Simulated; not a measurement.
A 16-atom cell of ZnSnN2 (Pna2_1) from a materials database: a single-point calculation (PBE0). The geometry is the r2SCAN minimum.

```yaml
crystal:
  lattice:
    - [5.8472825084, 0.0, 0.0]
    - [0.0, 6.7332688202, 0.0]
    - [0.0, 0.0, 5.4732008354]
  atoms:
    - { symbol: Zn, position: [0.5826773045, 0.8750049854, 0.9988348059] }
    - { symbol: Zn, position: [0.4173226955, 0.1249950146, 0.4988348059] }
    - { symbol: Zn, position: [0.9173226955, 0.3750049854, 0.4988348059] }
    - { symbol: Zn, position: [0.0826773045, 0.6249950146, 0.9988348059] }
    - { symbol: Sn, position: [0.588154518, 0.3750909812, 0.9991983549] }
    - { symbol: Sn, position: [0.411845482, 0.6249090188, 0.4991983549] }
    - { symbol: Sn, position: [0.911845482, 0.8750909812, 0.4991983549] }
    - { symbol: Sn, position: [0.088154518, 0.1249090188, 0.9991983549] }
    - { symbol: "N", position: [0.5824244487, 0.3743797041, 0.3782887031] }
    - { symbol: "N", position: [0.4175755513, 0.6256202959, 0.8782887031] }
    - { symbol: "N", position: [0.9175755513, 0.8743797041, 0.8782887031] }
    - { symbol: "N", position: [0.0824244487, 0.1256202959, 0.3782887031] }
    - { symbol: "N", position: [0.5798706858, 0.8757120493, 0.373679146] }
    - { symbol: "N", position: [0.4201293142, 0.1242879507, 0.873679146] }
    - { symbol: "N", position: [0.9201293142, 0.3757120493, 0.873679146] }
    - { symbol: "N", position: [0.0798706858, 0.6242879507, 0.373679146] }
kpoints:
  mp_grid: { grid: [4, 2, 4] }
  band_path:
    path:
      - [0.0, 0.0, 0.0]
      - [0.5, 0.0, 0.0]
      - [0.5, 0.5, 0.0]
      - [0.0, 0.5, 0.0]
      - [0.0, 0.0, 0.5]
      - [0.5, 0.0, 0.5]
      - [0.5, 0.5, 0.5]
      - [0.0, 0.5, 0.5]
    npoints: 1
hamiltonian:
  xc: pbe0
scf:
  occupations: { method: fixed }
  n_extra_bands: 8
output:
  forces: true
  stress: true
  eigenvalues: true
```

Some lines of the output have been replaced by numbered gaps.
```
Functional definition: PBE0
Crystal: 16 atoms, lattice volume = 215.487 Å³
Basis set: ecut = 420 eV, 4223 PW (Γ)
Bands: 80, of which v1, the nominal top of the filled ones, is band 72 counted from 1 (71 counted from 0)
Symmetry: 4 space group operations
Space group: Pna21 (ITA 33)
k-points: 18 of 32 (time reversal used)
Exchange kernel: α = 0.2500, full range, Wigner–Seitz truncation, v(0) = 12066.7069 eV·Å³, q-mesh 4×2×4
hybrid outer 1: dexx = +1.251e-1 eV, tail = 4.11e-4 eV
hybrid outer 2: dexx = +8.339e-6 eV, tail = 1.55e-7 eV, Δε = 3.48e-3 eV, ΔF = 5.40e-3 eV/Å
hybrid outer 3: dexx = +7.922e-9 eV, tail = 1.88e-9 eV, Δε = 8.98e-5 eV, ΔF = 3.14e-5 eV/Å
hybrid SCF converged: 3 outer / 18 inner (+6 warm-up)
Free energy (F): -40457.369200 eV
[1]
--- Forces (eV/Å), atoms counted from 1 ---
[2]
--- Stress (GPa, compression-positive) ---
       -0.857431       0.000000       0.000000
        0.000000      -0.442988       0.000000
        0.000000       0.000000      -1.018807
  P = ⅓ Tr σ = -0.7731 GPa (-7.731 kbar)
--- Band table (eV; the first three rows and the last of 18) ---
[3]
```

The rows of the band table are 0: (0, 0, 0) = Γ, 1: (0, 0, 1/4), 2: (0, 0, -1/2) = Z, 17: (-1/2, -1/2, -1/2) = R.

Problem. Fill in the blanks. They hold the forces, the Fermi energy and the band table.

Solution.
```
[1]
Fermi energy:    8.621377 eV
[2]
  atom   1  Zn      0.01102    -0.00393    -0.01093
  atom   2  Zn    -0.01102      0.00393    -0.01093
  atom   3  Zn    -0.01102    -0.00393    -0.01093
  atom   4  Zn      0.01102      0.00393    -0.01093
  atom   5  Sn    -0.01266    -0.00106    -0.01720
  atom   6  Sn      0.01266      0.00106    -0.01720
  atom   7  Sn      0.01266    -0.00106    -0.01720
  atom   8  Sn    -0.01266      0.00106    -0.01720
  atom   9  N     -0.11591      0.22601    -0.16095
  atom  10  N       0.11591    -0.22601    -0.16095
  atom  11  N       0.11591      0.22601    -0.16095
  atom  12  N     -0.11591    -0.22601    -0.16095
  atom  13  N       0.12635    -0.23068      0.18909
  atom  14  N     -0.12635      0.23068      0.18909
  atom  15  N     -0.12635    -0.23068      0.18909
  atom  16  N       0.12635      0.23068      0.18909
[3]
  k-point 0: bands = […, 7.6283, 7.6395, 7.7082, 8.5892, 8.6155, 8.6214, 10.6358, 13.5254, 14.5099, 14.9157, …]
  k-point 1: bands = […, 7.3275, 7.4170, 7.7868, 7.8072, 8.4563, 8.4637, 11.9644, 13.5202, 13.7664, 14.8623, …]
  k-point 2: bands = […, 7.2713, 7.2713, 8.0967, 8.0967, 8.1083, 8.1083, 13.2105, 13.2105, 14.0089, 14.0089, …]
  k-point 17: bands = […, 6.9106, 6.9106, 7.1302, 7.1302, 7.3042, 7.3042, 14.4129, 14.4129, 14.4130, 14.4130, …]
```
Only the leading digits can be foreseen; the rest is this run's record.

With PBE0 the gap is 2.01 eV and direct, at Γ. Edges are sought over the mesh and the listed points. With the atoms held, the mean pressure is -0.8 GPa (compression positive). (The program warns that its thresholds are loose for a hybrid's stress.) The largest force is 0.32 eV/Å.

Wall time 99 s on 1 × NVIDIA H100 80GB HBM3 with 2 threads of AMD EPYC 7R13 Processor (Zen 3), with other jobs on the host, load about 1.4 per core; peak host memory 3.9 GiB.

Spin-unpolarised throughout; all numbers are computed.

No spin-orbit coupling is included; it can move band edges with weight on the heavy atoms by tenths of an eV.

The meshes of the hybrids are coarse, so their gaps aren't converged to the digits shown.
